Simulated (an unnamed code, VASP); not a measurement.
One calculation of VH2, two programs

The input INCAR:

```
PREC = Accurate
ENCUT = 600
EDIFF = 1E-6
ISMEAR = 0
SIGMA = 0.1
LREAL = F
LASPH = T
NELM = 100
ALGO = Normal
ISIF = 3
LWAVE = F
LCHARG = F
GGA = PE
IBRION = 2
NSW = 100
EDIFFG = -0.01
```

File KPOINTS:

```
regular mesh
0
Gamma
  18 18 18
```

The input POSCAR:

```
VH2
1.0
    0.0000000000      2.0975787600      2.0975787600
    2.0975787600      0.0000000000      2.0975787600
    2.0975787600      2.0975787600      0.0000000000
V H
1 2
Direct
    0.0000000000      0.0000000000      0.0000000000
    0.7500000000      0.7500000000      0.7500000000
    0.2500000000      0.2500000000      0.2500000000
```

Input for the unnamed code:

```yaml
crystal:
  lattice:
    - [0.0, 2.09757876, 2.09757876]
    - [2.09757876, 0.0, 2.09757876]
    - [2.09757876, 2.09757876, 0.0]
  atoms:
    - { symbol: V, position: [0.0, 0.0, 0.0] }
    - { symbol: H, position: [0.75, 0.75, 0.75] }
    - { symbol: H, position: [0.25, 0.25, 0.25] }
basis:
  ecutwfc: 420
kpoints:
  mp_grid: { grid: [18, 18, 18] }
hamiltonian:
  xc: pbe
scf:
  occupations: { method: gaussian, width: 0.1 }
output:
  forces: true
  stress: true
  eigenvalues: true
  write_density: true
  write_potential: true
  elf: true
  volumetric_format: npy
relax:
  adjacent_minimum: "off"
  f_tol: 0.01
  max_steps: 80
  cell: { stress_tol: 0.05 }
```

Alike in both runs: task relaxation of cell and atoms; functional PBE; k mesh 18 × 18 × 18; occupations gaussian, width 0.1 eV; no spin polarisation.

|  | VASP | unnamed code |
| --- | --- | --- |
| version | VASP 6.6.1 | unnamed code |
| potentials or method | VASP PAW PBE potentials, release 64 (V_sv, H) | scalar-relativistic, plane waves, PAW |
| plane-wave cutoff (eV) | 600 | 420 |
| valence electrons in the cell | 15 | 15 |

|  | VASP | unnamed code | unnamed code less VASP |
| --- | --- | --- | --- |
| gap on the k mesh at the Fermi level, each at its own relaxed structure (eV) | none | none | - |
| relaxed volume (Å³/atom) | 6.22 | 6.22 | -0.003 |
| relaxed cell length with the largest relative difference (Å) | 2.977 | 2.977 | -0.0006 |

A gap of «none» marks a metal or a gap that the smearing closes.

How long it took:

|  | unnamed code | VASP |
| --- | --- | --- |
| wall time | 4.7 s | not given |
| run on | 1 thread | 1 core |
| processor | Intel Xeon 6975P-C (Granite Rapids) | Intel Xeon 6975P-C (Granite Rapids) |
| launch command | `dft run input.yaml --threads 1 --pin off --max-ram 2048MiB --backend cpu --events-out ev --progress --plain --runs-dir out` | `mpirun -np 1 vasp_std > vasp.out` |

Each run was timed once on a host shared with other jobs, which can slow it. The unnamed code's time covers its whole relaxation, of 3 steps. The unnamed code was a development build.
